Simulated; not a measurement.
## ZrV2, one cell by several methods

```xyz
6
Lattice="0.0000 3.7195 3.7195 3.7195 0.0000 3.7195 3.7195 3.7195 0.0000" Properties=species:S:1:pos:R:3 pbc="T T T"
Zr    3.7195    3.7195    3.7195
Zr    5.5793    5.5793    5.5793
V     0.9299    0.9299    0.9299
V     0.9299    2.7896    2.7896
V     2.7896    2.7896    0.9299
V     2.7896    0.9299    2.7896
```

Atoms are numbered in the order listed.

The cell comes from COD entry 1539828, which wasn't checked; take it as a given geometry.

Methods: DFT, PBE, PAW with the program's default frozen-core files, scalar-relativistic; DFT, PBE, all-electron PAW with datasets made for the crystal, scalar-relativistic; DFT, PBE, all-electron LAPW, scalar-relativistic.

For PAW: a Γ-centred 7×7×7 k mesh, Fermi–Dirac smearing of 0.03 eV, cutoff 420 eV, spin-polarised from start moments V3 1.5, V4 1.5, V5 1.5, V6 1.5 μB (the moments died away, and the run ended non-magnetic). The crystal-made all-electron datasets (AE datasets) take a cutoff of 280 eV at this cell. LAPW targets a basis error of 1 meV/atom. The runs share mesh, smearing and spin set-up. Plane-wave (PAW) pressures include the program's estimate of the Pulay term.

Stress and pressure are positive in compression.

Spin–orbit coupling is left out, which moves gradients at and beside heavy atoms by some per cent and at worst by a factor of two.

In a metal, gradients converge slowly with the k mesh: the values move by tens of per cent from one mesh to another, at times in sign, so only the comparison on one mesh counts.

Levels count from the Fermi level.

```json
{"quantity": "pressure (GPa)", "PAW": "-4.65", "AE datasets": "-4.65", "LAPW": "-4.65"}
{"quantity": "highest filled level at W (eV)", "PAW": "-0.537", "AE datasets": "-0.537", "LAPW": "-0.537"}
{"quantity": "lowest empty level at W (eV)", "PAW": "0.047", "AE datasets": "0.047", "LAPW": "0.047"}
{"quantity": "highest filled level at X (eV)", "PAW": "-0.054", "AE datasets": "-0.054", "LAPW": "-0.054"}
{"quantity": "lowest empty level at X (eV)", "PAW": "0.573", "AE datasets": "0.573", "LAPW": "0.573"}
{"quantity": "highest filled level at U (eV)", "PAW": "-0.007", "AE datasets": "-0.007", "LAPW": "-0.007"}
{"quantity": "lowest empty level at U (eV)", "PAW": "0.138", "AE datasets": "0.137", "LAPW": "0.137"}
{"quantity": "field gradient Vzz at V3 (10²¹ V/m²)", "PAW": "-1.06", "AE datasets": "-1.08", "LAPW": "–"}
```

Time and hardware: 3 timed runs behind this (inputs of 6 atoms) took 24 to 76 s of wall time each, on 2 threads (processor not recorded). The program was a development build.
